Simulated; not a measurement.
Input file:

```yaml
crystal:
  lattice:
    - [5.9625270449, 0.0, 0.0]
    - [0.0, 6.243327125, 0.0]
    - [0.0, 0.0, 4.0060443915]
  atoms:
    - { symbol: Ca, position: [0.0, 0.0, 0.0] }
    - { symbol: Ca, position: [0.5, 0.5, 0.5] }
    - { symbol: Cl, position: [0.2578299601, 0.3459760978, 0.0] }
    - { symbol: Cl, position: [0.7421700399, 0.6540239022, 0.0] }
    - { symbol: Cl, position: [0.7578299601, 0.1540239022, 0.5] }
    - { symbol: Cl, position: [0.2421700399, 0.8459760978, 0.5] }
basis:
  ecutwfc: 420
kpoints:
  mp_grid: { grid: [4, 4, 6] }
hamiltonian:
  xc: lda
scf:
  occupations: { method: gaussian, width: 0.02 }
output:
  forces: true
  stress: true
  eigenvalues: true
relax:
  adjacent_minimum: "off"
  f_tol: 0.01
  max_steps: 30
  cell: { stress_tol: 0.1, fix: [volume] }
```

Launched with
```bash
dft run input.yaml --threads 1 --pin off --max-ram 2560MiB --backend cpu --events-out ev --progress --plain --runs-dir out
```

Computed with DFT LDA, scalar-relativistic, plane waves, PAW.

Abridged output:

```
Pseudopotentials: kind: paw
Pseudopotential: Ca, paw, valence charge 10, recommended cutoff 420 eV (normal)
Pseudopotential: Cl, paw, valence charge 7, recommended cutoff 420 eV (normal)
Functional definition: SPW92
Crystal: 6 atoms, lattice volume = 149.129 Å³
Basis set: ecut = 420 eV, 2919 PW (Γ)
Bands: 30, of which v1, the nominal top of the filled ones, is band 24 counted from 1 (23 counted from 0)
Symmetry: 8 space group operations
Space group: Pnnm (ITA 58), of the structure as read, at distance tolerance 5.3e-5 Å
k-points: 36 of 96
Initial density: superposition of atomic densities (neutral atoms: chi_scale 0, normalization atom), corrected by the library's trained network
Initial wavefunctions: pseudopotential atomic-orbital guess
Functional: x = slater, c = lda
SCF iter   1: F=—  HF=-7736.034640 eV  |F-HF|=—  |Δ(HF+E_count)|=         —  Δρ=6.50e-3  dr2=6.38e-2  ethr=1.77e-3  ⟨swp⟩=10.1  Hψ=6201  notcnv=0
SCF iter   2: F=—  HF=-7736.018201 eV  |F-HF|=—  |Δ(HF+E_count)|=   1.64e-2  Δρ=3.36e-3  dr2=1.36e-2  ethr=1.33e-4  ⟨swp⟩=2.4  Hψ=1947  notcnv=0  defer=49
SCF iter   3: F=—  HF=-7736.014651 eV  |F-HF|=—  |Δ(HF+E_count)|=   3.55e-3  Δρ=5.23e-4  dr2=2.84e-4  ethr=2.83e-5  ⟨swp⟩=2.1  Hψ=1600  notcnv=0  defer=66
SCF iter   4: F=—  HF=-7736.014698 eV  |F-HF|=—  |Δ(HF+E_count)|=   4.71e-5  Δρ=8.30e-5  dr2=1.16e-5  ethr=5.92e-7  ⟨swp⟩=2.1  Hψ=1615  notcnv=0  defer=66
SCF iter   5: F=—  HF=-7736.014700 eV  |F-HF|=—  |Δ(HF+E_count)|=   1.40e-6  Δρ=2.40e-5  dr2=1.18e-6  ethr=2.41e-8  ⟨swp⟩=2.0  Hψ=1451  notcnv=0  defer=66
SCF iter   6: F=-7736.014700 eV  HF=-7736.014700 eV  |F-HF|=2.44e-8  |Δ(HF+E_count)|=   8.17e-8  Δρ=4.85e-6  dr2=6.19e-8  ethr=2.08e-10  ⟨swp⟩=8.1  Hψ=5172  notcnv=0
SCF 1 converged in 6 iterations: F = -7736.014700 eV  dr2 = 6.19e-8
relax step   1: F+E_penalty+E_count = -7736.01469984 eV  Δ(F+E_penalty+E_count) = +0.000e0 eV  max|allowed force component| = 5.883e-2 eV/Å  Δτ_max = 0.0000 Å  P = +1.419 GPa  Ω = 149.129 Å³  fix = [volume]  reactions: volume +1.419 GPa (6 SCF iters, dr2 threshold 1.00e-7 eV, accepted)
Initial density: handed on by an earlier stage of this run
Initial wavefunctions: those handed on with the density
SCF iter   1: F=—  HF=-7736.019797 eV  |F-HF|=—  |Δ(HF+E_count)|=         —  Δρ=1.12e-3  dr2=1.18e-3  ethr=2.34e-6  ⟨swp⟩=2.2  Hψ=6022  notcnv=0
SCF iter   2: F=—  HF=-7736.019609 eV  |F-HF|=—  |Δ(HF+E_count)|=   1.89e-4  Δρ=5.63e-4  dr2=2.26e-4  ethr=2.34e-6  ⟨swp⟩=2.0  Hψ=1499  notcnv=0
SCF iter   3: F=—  HF=-7736.019607 eV  |F-HF|=—  |Δ(HF+E_count)|=   1.67e-6  Δρ=1.01e-4  dr2=8.14e-6  ethr=4.70e-7  ⟨swp⟩=2.2  Hψ=1443  notcnv=0
SCF iter   4: F=—  HF=-7736.019606 eV  |F-HF|=—  |Δ(HF+E_count)|=   1.11e-6  Δρ=1.32e-5  dr2=2.32e-7  ethr=1.70e-8  ⟨swp⟩=2.1  Hψ=1692  notcnv=0
SCF iter   5: F=-7736.019606 eV  HF=-7736.019606 eV  |F-HF|=1.13e-9  |Δ(HF+E_count)|=   7.07e-9  Δρ=3.74e-6  dr2=1.85e-8  ethr=4.51e-10  ⟨swp⟩=5.8  Hψ=4341  notcnv=0
SCF 2 converged in 5 iterations: F = -7736.019606 eV  dr2 = 1.85e-8
relax step   2: F+E_penalty+E_count = -7736.01960589 eV  Δ(F+E_penalty+E_count) = -4.906e-3 eV  max|allowed force component| = 2.451e-2 eV/Å  Δτ_max = 0.0403 Å  P = +1.121 GPa  Ω = 149.129 Å³  energy of the carried Pulay correction = +1.153e-18 eV  fix = [volume]  reactions: volume +1.121 GPa (5 SCF iters, dr2 threshold 2.16e-7 eV, accepted)
SCF iter   1: F=—  HF=-7736.020209 eV  |F-HF|=—  |Δ(HF+E_count)|=         —  Δρ=5.36e-4  dr2=2.68e-4  ethr=5.77e-7  ⟨swp⟩=2.1  Hψ=5907  notcnv=0
SCF iter   2: F=—  HF=-7736.020172 eV  |F-HF|=—  |Δ(HF+E_count)|=   3.72e-5  Δρ=2.70e-4  dr2=5.31e-5  ethr=5.58e-7  ⟨swp⟩=2.0  Hψ=1505  notcnv=0
SCF iter   3: F=—  HF=-7736.020172 eV  |F-HF|=—  |Δ(HF+E_count)|=   1.21e-7  Δρ=4.72e-5  dr2=1.96e-6  ethr=1.11e-7  ⟨swp⟩=2.0  Hψ=1418  notcnv=0
SCF iter   4: F=—  HF=-7736.020172 eV  |F-HF|=—  |Δ(HF+E_count)|=   8.08e-7  Δρ=6.71e-6  dr2=6.21e-8  ethr=4.07e-9  ⟨swp⟩=2.3  Hψ=1737  notcnv=0
SCF iter   5: F=-7736.020172 eV  HF=-7736.020172 eV  |F-HF|=4.44e-10  |Δ(HF+E_count)|=   3.41e-9  Δρ=1.89e-6  dr2=5.60e-9  ethr=7.82e-11  ⟨swp⟩=4.8  Hψ=3892  notcnv=0
SCF 3 converged in 5 iterations: F = -7736.020172 eV  dr2 = 5.60e-9
relax step   3: F+E_penalty+E_count = -7736.02017249 eV  Δ(F+E_penalty+E_count) = -5.666e-4 eV  max|allowed force component| = 6.225e-3 eV/Å  Δτ_max = 0.0192 Å  P = +1.015 GPa  Ω = 149.129 Å³  energy of the carried Pulay correction = -2.306e-18 eV  fix = [volume]  reactions: volume +1.015 GPa (5 SCF iters, dr2 threshold 3.76e-8 eV, accepted)
Initial wavefunctions: pseudopotential atomic-orbital guess (no wavefunctions were taken with the density)
SCF iter   1: F=—  HF=-7736.020171 eV  |F-HF|=—  |Δ(HF+E_count)|=         —  Δρ=7.38e-6  dr2=7.15e-9  ethr=4.83e-7  ⟨swp⟩=3.6  Hψ=9258  notcnv=0
SCF iter   2: F=—  HF=-7736.020172 eV  |F-HF|=—  |Δ(HF+E_count)|=   1.45e-6  Δρ=3.78e-6  dr2=2.69e-9  ethr=1.49e-11  ⟨swp⟩=2.8  Hψ=2266  notcnv=0
SCF iter   3: F=—  HF=-7736.020172 eV  |F-HF|=—  |Δ(HF+E_count)|=   2.73e-8  Δρ=5.05e-7  dr2=3.63e-10  ethr=5.61e-12  ⟨swp⟩=2.0  Hψ=1512  notcnv=0
SCF iter   4: F=-7736.020172 eV  HF=-7736.020172 eV  |F-HF|=4.73e-11  |Δ(HF+E_count)|=  3.73e-11  Δρ=2.58e-7  dr2=5.85e-11  ethr=1.00e-12  ⟨swp⟩=4.8  Hψ=3740  notcnv=0
SCF 4 converged in 4 iterations: F = -7736.020172 eV  dr2 = 5.85e-11
SCF converged after 4 iterations
Free energy (F): -7736.020172 eV
Harris-Foulkes:  -7736.020172 eV  (|F-HF|=4.73e-11)
Internal energy: -7736.020172 eV  (E = F + TS)
E sigma→0 (E₀):  -7736.020172 eV
Fermi energy:    5.127274 eV
--- Per-component energies (eV) ---
  E_band       = -388.162249
  E_kinetic    = 1204.929568
  E_local      = -2609.798483  (includes V_loc(G=0)·N_el)
  E_nonlocal   = 254.948790
  E_hartree    = 858.262655
  E_xc         = -697.101032
  E_vxc        = -829.774040  (∫ρ·V_xc dr)
  E_paw        = -4133.868231  (= ΣΔE_a)
  E_vpaw       = -124.993936  (= ΣTr[D̂ρ^β])
  E_aug_tail   = 0.000387  (compensation charges beyond the density's cutoff)
  E_ewald      = -2614.722125
  E_core_change = 1.328298  (= ΣΔE_core)
  E_smearing   =  0.000000  (= −TS)
--- Forces (eV/Å), atoms counted from 1 ---
  atom   1  Ca     0.00000000     0.00000000     0.00000000
  atom   2  Ca     0.00000000     0.00000000     0.00000000
  atom   3  Cl     0.00622330     0.00277978     0.00000000
  atom   4  Cl    -0.00622330    -0.00277978     0.00000000
  atom   5  Cl     0.00622330    -0.00277978     0.00000000
  atom   6  Cl    -0.00622330     0.00277978     0.00000000
--- Stress (GPa, compression-positive) ---
        1.053340       0.000000       0.000000
        0.000000       1.029276       0.000000
        0.000000       0.000000       0.962054
  P = ⅓ Tr σ = 1.0149 GPa (10.149 kbar)
--- Band table (eV; the first three rows and the last of 36) ---
  k-point 0: bands = ["-35.0371", "-35.0342", "-16.4417", "-16.4384", "-16.3509", "-16.3495", "-16.3320", "-16.3209", "-10.7096", "-10.2072", "-9.9500", "-9.9052", "-0.4078", "0.2979", "0.5633", "0.7914", "1.2320", "1.3271", "1.3510", "1.5653", "2.1510", "2.2575", "2.5427", "2.5759", "7.6787", "8.0930", "8.5459", "8.7131", "9.0807", "9.1303"]
  k-point 1: bands = ["-35.0355", "-35.0331", "-16.4264", "-16.4251", "-16.3719", "-16.3635", "-16.3487", "-16.3483", "-10.6060", "-10.1660", "-9.9768", "-9.9381", "-0.2420", "0.4284", "0.6239", "0.6882", "1.0478", "1.2028", "1.3809", "1.6445", "1.7002", "2.1652", "2.4059", "2.4626", "8.0818", "8.5362", "8.6166", "8.8737", "8.9839", "9.0795"]
  k-point 2: bands = ["-35.0323", "-35.0309", "-16.4498", "-16.4461", "-16.3974", "-16.3948", "-16.3474", "-16.3438", "-10.3717", "-10.1113", "-10.0287", "-10.0065", "0.1542", "0.5489", "0.6754", "0.6856", "0.8599", "0.9360", "1.0961", "1.5071", "1.5448", "1.8521", "2.1892", "2.2022", "8.6464", "8.7552", "8.7702", "9.0119", "9.3976", "9.4328"]
  k-point 35: bands = ["-35.0303", "-35.0303", "-16.4860", "-16.4860", "-16.3822", "-16.3822", "-16.3452", "-16.3452", "-10.1612", "-10.1612", "-10.0509", "-10.0509", "-0.0194", "-0.0194", "0.2595", "0.2595", "1.2349", "1.2349", "1.4399", "1.4399", "2.0930", "2.0930", "2.2202", "2.2202", "8.6141", "8.6141", "8.7098", "8.7098", "9.7203", "9.7203"]
--- Relaxed structure (3 steps of the walk, 3 accepted, 1 SCFs on fresh bases) ---
  F+E_penalty+E_count = -7736.02017228 eV   max|allowed force component| = 6.223e-3 eV/Å   (the final SCF, on the basis selected at the relaxed cell)
  cell:  # Å, volume = 149.1290 Å³
    - [5.94460492, 0.0, 0.0]
    - [0.0, 6.25120805, 0.0]
    - [0.0, 0.0, 4.01305637]
  atoms:
    - { symbol: Ca, position: [0.0, 0.0, 0.0] }
    - { symbol: Ca, position: [0.5, 0.5, 0.50000000] }
    - { symbol: Cl, position: [0.25047271, 0.35210334, 0.0] }
    - { symbol: Cl, position: [0.74952728, 0.64789665, 0.0] }
    - { symbol: Cl, position: [0.75047271, 0.14789665, 0.50000000] }
    - { symbol: Cl, position: [0.24952728, 0.85210334, 0.50000000] }
```

The relaxation met its thresholds.

The run took 42 s on 1 thread of Arm Neoverse V1 (shared host), peak memory 0.41 GiB.